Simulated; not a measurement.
# Na6ZnSn2: the cost of one run

Program: an electronic-structure code. Level of theory: reference: DFT PBE, plane waves, PAW, scalar-relativistic, no spin polarisation. These are calculated values, not measurements.

## 1. The system as given

It takes space group C2/m (No. 12, monoclinic). The conventional cell has a = 10.109 Å, b = 5.491 Å, c = 9.345 Å, α = 90.00°, β = 98.07°, γ = 90.00°. Sn (site symmetry m) has 1 Zn at 2.57 Å as nearest neighbours. Zn (site symmetry 2/m) has 2 Sn at 2.57 Å as nearest neighbours. Na (site symmetry m) is surrounded by 3 Sn at 3.27 to 3.29 Å and 5 Na at 3.27 to 3.64 Å. Na (site symmetry m) has 3 Zn at 3.12 to 3.46 Å and 5 Na at 3.21 to 3.47 Å and 3 Sn at 3.32 to 3.52 Å as nearest neighbours. Na (site symmetry m) is surrounded by 4 Sn at 3.17 to 3.73 Å and 7 Na at 3.22 to 3.68 Å.

As a file:

```
Sn Zn Na
1.0
     0.00000    5.49053    0.00000
     5.05436   -2.74527    0.00000
     1.31193    0.00000   -9.25279
Sn Zn Na
2 1 6
Direct
  0.14474 0.28948 0.75097
  0.85526 0.71052 0.24903
  0.00000 0.00000 0.00000
  0.47030 0.94060 0.72470
  0.52970 0.05940 0.27530
  0.29260 0.58520 0.07050
  0.70740 0.41480 0.92950
  0.17360 0.34720 0.40920
  0.82640 0.65280 0.59080
```

## 2. Reference

input.yaml reads:

```yaml
crystal:
  lattice:
    - [0.0, 5.490531, 0.0]
    - [5.054362, -2.745265, 0.0]
    - [1.311927, 0.0, -9.252788]
  atoms:
    - { symbol: Sn, position: [0.14474, 0.28948, 0.75097] }
    - { symbol: Sn, position: [0.85526, 0.71052, 0.24903] }
    - { symbol: Zn, position: [0.0, 0.0, 0.0] }
    - { symbol: Na, position: [0.4703, 0.9406, 0.7247] }
    - { symbol: Na, position: [0.5297, 0.0594, 0.2753] }
    - { symbol: Na, position: [0.2926, 0.5852, 0.0705] }
    - { symbol: Na, position: [0.7074, 0.4148, 0.9295] }
    - { symbol: Na, position: [0.1736, 0.3472, 0.4092] }
    - { symbol: Na, position: [0.8264, 0.6528, 0.5908] }
  symmetry: { tolerance: 0.0003 }
kpoints:
  mp_grid: { grid: [4, 4, 2], shift: [0, 0, 0] }
magnetization:
  spin_polarized: false
scf:
  occupations: { method: fermi_dirac }
hamiltonian:
  pseudopotentials: { kind: paw }
  xc: pbe
basis:
  ecutwfc: 420
output:
  forces: true
  stress: true
  eigenvalues: true
```

Started as:

```console
dft run input.yaml --threads 1 --pin off --max-ram 2560MiB --backend cpu --events-out ev --progress --plain --runs-dir out
```

**Question.** How long does this run take on 1 thread of Intel Xeon Platinum 8488C (Sapphire Rapids), shared host, and how much memory does it need?

About 6.8 s, with a peak of 0.62 GiB.
